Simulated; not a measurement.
Field gradients at the nuclei in LuAsO₄

The cell is an entry of the Crystallography Open Database (COD), ions relaxed with PBE at fixed cell.

Space group I4_1/amd:1 (No. 141); a = 6.9490, c = 6.2270 Å.

```
site  Wyckoff  site symmetry       x       y       z
  Lu       4a           -4m2  0.0000  0.5000  0.2500
  As       4b           -4m2  0.0000  0.0000  0.5000
   O      16h            .m.  0.0000  0.1842  0.3210
```

One atom of each set is listed; the run and its k-mesh use a cell of 12 atoms with edges of 5.82, 5.82, 5.82 Å.

All values are calculated (DFT, PBE, plane waves and PAW, scalar-relativistic, 420 eV cutoff, Γ-centred 5×5×5 k-points, Fermi–Dirac smearing 0.02 eV), not measured.

V_zz is the principal component of the electric field gradient with the largest magnitude, η = (V_xx − V_yy)/V_zz and C_Q = eQV_zz/h.

175Lu: I = 7/2, Q = 3490 mb; ⁷⁵As: I = 3/2, Q = 311.0 mb; 17O: I = 5/2, Q = -25.58 mb. Nuclear quadrupole moments: year-2017 set (Pyykkö).

(1) Give the quadrupolar parameters of the distinct sites.

Results:

(1) 

| site | atoms | first shell | V_zz (10²¹ V/m²) | η | C_Q (MHz) |
| --- | --- | --- | --- | --- | --- |
| Lu | 2 | 8 O at 2.24–2.37 Å | 2.94 | 0.00 | 248 |
| As | 2 | 4 O at 1.70 Å | -3.09 | 0.00 | -23.2 |
| O | 8 | 1 As at 1.70 Å, 2 Lu at 2.24–2.37 Å | 12.85 | 0.16 | -7.95 |

An axis of threefold or higher order runs through Lu and As, so V_zz lies along it and η is zero. At O V_zz points along its shortest bond, to As (within 5°).

At this cell the PBE pressure is 6 GPa, so with PBE the cell would grow if it were relaxed. Without spin–orbit coupling the gradients at and beside Lu can be off by some per cent, at some sites by more.

The relaxation (4 steps) took 92 s of wall time (92 s of CPU time) and 0.63 GiB at its peak, on 1 thread of Intel Xeon Processor @ 2.50GHz (Skylake/Cascade Lake) (x86_64; 62 cores open to the job, memory cap 3.0 GiB, no GPU), a shared host with a load of 0.9 a core.
